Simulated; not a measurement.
# Telling polymorphs of ZrO2 apart by O-17

Method: Kohn–Sham DFT, PBE, plane waves and PAW, scalar-relativistic, 420 eV cutoff. Q(O-17) = -25.58 mb, I = 5/2. The cells come from the Materials Project (computed, not necessarily observed phases), with the atoms as given. Calculated pressures reach 4 GPa in size in them. Spin–orbit coupling is left out.

Question: Rank the structures by their largest O-17 |C_Q|, smallest first.
A. Pbca, 24 atoms in the cell run; O sites: (1) 3 Zr at 2.06–2.15 Å. (2) 4 Zr at 2.19–2.23 Å.
B. Pca2_1, 12 atoms in the cell run; O sites: (1) 4 Zr at 2.13–2.27 Å. (2) 3 Zr at 2.04–2.16 Å; also 1 Zr at 3.25 Å.

Answer: A (0.908 MHz), B (1.53 MHz).

Of two timed runs behind this (inputs of 12 to 24 atoms), the shorter needed 21 s of wall time and the longer 28 s, on one thread of AMD EPYC 9R45 (Zen 5) or Arm Neoverse V1. The hosts were shared, and the program was a development build.
